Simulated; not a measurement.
# CuPt: the effect of functional

CuPt:

```
Pt Cu
1.0
     1.35315    0.78124    4.21597
    -1.35315    0.78124    4.21597
     0.00000   -1.56249    4.21597
Pt Cu
1 1
Direct
  0.50000 0.50000 0.50000
  0.00000 0.00000 0.00000
```

The cell comes from a database or a generator and needn't be the stable form of this composition.

The cell isn't the ideal one: volume scaled by 0.98.

Alike in all runs:

| Quantity | Value |
| --- | --- |
| Program | unnamed code |
| Task | single point |
| Potentials or basis | all-electron LAPW, scalar-relativistic |
| Cutoff | 292 eV (chosen from the basis error) |
| Basis error allowed | 0.001 eV/atom |
| k mesh | 11 × 11 × 11 |
| Occupations | fermi-dirac, width 0.05 eV |
| Spin | no spin polarisation |

**Question.** One run gave: pressure 0.5 GPa. Which functional did it use?
A. PBEsol
B. r2SCAN
C. LDA

**Answer.** A.

```csv
functional,pressure (GPa)
LDA,-5.4
PBEsol,0.5
r2SCAN,4.2
```

Time and hardware: 3 timed runs behind this (inputs of 2 atoms) took 54 to 97 s of wall time each, on one thread of Arm Neoverse N1 or Arm Neoverse V1. The hosts were shared, and the program was a development build.
